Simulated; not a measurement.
Te2Rh: what changed settings do

The reference input for the program (plane-wave DFT with PAW):

```yaml
crystal:
  lattice:
    - [3.9200001806, 0.0, 0.0]
    - [-1.9600000903, 3.3948197393, 0.0]
    - [0.0, 0.0, 5.41]
  atoms:
    - { symbol: Te, position: [0.3333333333, 0.6666666667, 0.25] }
    - { symbol: Te, position: [0.6666666667, 0.3333333333, 0.75] }
    - { symbol: Rh, position: [0.0, 0.0, 0.0] }
basis:
  ecutwfc: 420
kpoints:
  mp_grid: { grid: [6, 6, 4] }
hamiltonian:
  xc: pbe
scf:
  occupations: { method: gaussian, width: 0.1 }
output:
  forces: true
  stress: true
  eigenvalues: true
```

Command:

```bash
dft run input.yaml --threads 1 --pin off --max-ram 1331MiB --backend cpu --events-out ev --progress --plain --runs-dir out
```

The run converges in 6 SCF iterations on 24 irreducible k-points: pressure 3.64 GPa, largest force 0.293 eV/Å, no gap.

Settings here are deliberately varied, not converged. Each trial's input is given as a difference from the reference's; energies are extrapolated to zero smearing where there is one, and pressure is positive in compression.

Trial 1:

```diff
 crystal:
+  symmetry: { time_reversal: false }
 kpoints:
-  mp_grid: { grid: [6, 6, 4] }
+  mp_grid: { kspacing: 0.77 }
 scf:
-  occupations: { method: gaussian, width: 0.1 }
+  occupations: { method: tetrahedron_uncorrected }
```

The program refuses the input:

```text
Error: inconsistent input (crystal.symmetry.time_reversal, crystal.symmetry.detect): time_reversal: false is refused where crystal.symmetry.detect is not typed false — with detection left on, false cannot take time reversal from the run: detection, or the section that takes its place, decides whether it is kept …
```

Next try, with these keys changed back:

```diff
 crystal:
-  symmetry: { time_reversal: false }
```

The run converges in 8 SCF iterations on 6 irreducible k-points: energy 146 meV per atom above the reference, pressure 5.37 GPa, no gap. It warns that the printed bands weren't solved further after the SCF.

Trial 2:

```diff
 kpoints:
-  mp_grid: { grid: [6, 6, 4] }
+  mp_grid: { kspacing: 0.32 }
```

The run converges in 6 SCF iterations on 24 irreducible k-points: the reference's energy to 0.01 meV per atom, pressure 3.64 GPa, largest force 0.293 eV/Å, no gap.

Trial 3:

```diff
 hamiltonian:
-  xc: pbe
+  xc: rpbe
```

The run converges in 6 SCF iterations on 24 irreducible k-points: pressure 5.72 GPa, largest force 0.379 eV/Å, no gap. Forces of RPBE on these PAW sets can be off by 10 %.

Trial 4 (volume scaled):

```diff
 crystal:
   lattice:
-    - [3.9200001806, 0.0, 0.0]
-    - [-1.9600000903, 3.3948197393, 0.0]
-    - [0.0, 0.0, 5.41]
+    - [3.7421900345, 0.0, 0.0]
+    - [-1.8710950173, 3.2408316357, 0.0]
+    - [0.0, 0.0, 5.1646038658]
```

The run converges in 6 SCF iterations on 24 irreducible k-points: energy 252 meV per atom above the reference, pressure 24.91 GPa, largest force 2.153 eV/Å, no gap.

Trial 5 (volume scaled):

```diff
 crystal:
   lattice:
-    - [3.9200001806, 0.0, 0.0]
-    - [-1.9600000903, 3.3948197393, 0.0]
-    - [0.0, 0.0, 5.41]
+    - [3.971585046, 0.0, 0.0]
+    - [-1.985792523, 3.4394935431, 0.0]
+    - [0.0, 0.0, 5.4811923747]
 basis:
-  ecutwfc: 420
+  ecutwfc: 500
 kpoints:
-  mp_grid: { grid: [6, 6, 4] }
+  mp_grid: { kspacing: 1.4 }
 hamiltonian:
-  xc: pbe
+  xc: r2scan
 scf:
+  mixing: { algorithm: anderson, beta: 0.085, preconditioner: kerker_dos }
+  initial_density: { chi_scale: 0, normalization: atom }
+  max_iter: 30
+  convergence: { dr2_threshold: "1e-4 eV" }
```

The run converges in 16 SCF iterations on 2 irreducible k-points: pressure -3.82 GPa, largest force 0.982 eV/Å, no gap. It warns that the SCF threshold is loose for the forces; that not every printed level is settled; that the SCF threshold is loose for the stress.

Trial 6:

```diff
 hamiltonian:
-  xc: pbe
+  xc: hse03
+  dispersion: none
 scf:
+  mixing: { algorithm: broyden }
+  max_iter: 55
```

The program refuses the input:

```text
Error: YAML parse error: error: line 15 column 7: hamiltonian.xc: unknown variant `hse03`, expected one of `lda`, `lda-pw`, `pw92`, `pbe`, `pbesol`, `rpbe`, `revpbe`, `blyp`, `pbe0`, `revpbe0`, `b3lyp`, `b3lyp5`, `hse06`, `wpbeh`, `hiss`, `lc_wpbe`, `cam_b3lyp`, `hf`, `r2scan` …
```

Next try, with these keys changed back:

```diff
 hamiltonian:
-  xc: hse03
+  xc: pbe
```

The run converges in 6 SCF iterations on 24 irreducible k-points: pressure 3.64 GPa, largest force 0.293 eV/Å, no gap.

Trial 7 (volume scaled):

```diff
 crystal:
   lattice:
-    - [3.9200001806, 0.0, 0.0]
-    - [-1.9600000903, 3.3948197393, 0.0]
-    - [0.0, 0.0, 5.41]
+    - [4.1188130818, 0.0, 0.0]
+    - [-2.0594065409, 3.5669967623, 0.0]
+    - [0.0, 0.0, 5.684382078]
 basis:
-  ecutwfc: 420
+  ecutwfc: 600
 hamiltonian:
-  xc: pbe
+  xc: rpbe
```

The run converges in 7 SCF iterations on 24 irreducible k-points: pressure -5.97 GPa, largest force 0.831 eV/Å, no gap.

Trial 8:

```diff
 basis:
-  ecutwfc: 420
+  ecutwfc: "18 Ry"
 kpoints:
-  mp_grid: { grid: [6, 6, 4] }
+  mp_grid: { grid: [7, 7, 3] }
 scf:
-  occupations: { method: gaussian, width: 0.1 }
+  occupations: { method: cold, width: 0.46 }
```

The run converges in 7 SCF iterations on 20 irreducible k-points: energy 1.40 eV per atom above the reference, pressure 3.45 GPa (unreliable at so low a cutoff), largest force 0.392 eV/Å (unreliable too), no gap. It warns that the cutoff lies under the recommended one, 420 eV for these potentials.

Trial 9:

```diff
 scf:
-  occupations: { method: gaussian, width: 0.1 }
+  occupations: { method: tetrahedron }
+  self_checks: high
```

The run converges in 7 SCF iterations on 24 irreducible k-points: energy 5.84 meV per atom below the reference, pressure 3.57 GPa, largest force 0.318 eV/Å, no gap. It warns that the printed bands weren't solved further after the SCF; that forces and stress under tetrahedra may miss the energy's slope.

Trial 10:

```diff
 kpoints:
-  mp_grid: { grid: [6, 6, 4] }
+  mp_grid: { grid: [3, 3, 1] }
```

The run converges in 8 SCF iterations on 3 irreducible k-points: energy 49.6 meV per atom below the reference, pressure 2.94 GPa, largest force 0.478 eV/Å, no gap.

Trial 11:

```diff
 basis:
-  ecutwfc: 420
+  ecutwfc: 290
 kpoints:
-  mp_grid: { grid: [6, 6, 4] }
+  mp_grid: { grid: [3, 3, 1] }
```

The run converges in 8 SCF iterations on 3 irreducible k-points: energy 127 meV per atom above the reference, pressure 3.08 GPa, largest force 0.529 eV/Å, no gap. It warns that the cutoff lies under the recommended one, 420 eV for these potentials.

Trial 12:

```diff
 basis:
-  ecutwfc: 420
+  ecutwfc: 370
 scf:
-  occupations: { method: gaussian, width: 0.1 }
+  occupations: { method: fermi_dirac, width: "3000 K" }
+  lower_state_search: "off"
```

The run converges in 6 SCF iterations on 24 irreducible k-points: energy 2.39 meV per atom below the reference, pressure 4.21 GPa, largest force 0.393 eV/Å, no gap. It warns that the cutoff lies under the recommended one, 420 eV for these potentials.

Wall times with 3 atoms in the input, where recorded: PBE single point (10 runs), 2.6 to 6.9 s each; r2SCAN single point, 8.4 s; RPBE single point (2 runs), 6.4 to 12 s each. They ran on one thread (processor not recorded). Each time covers all that its run computed. The program was a development build.
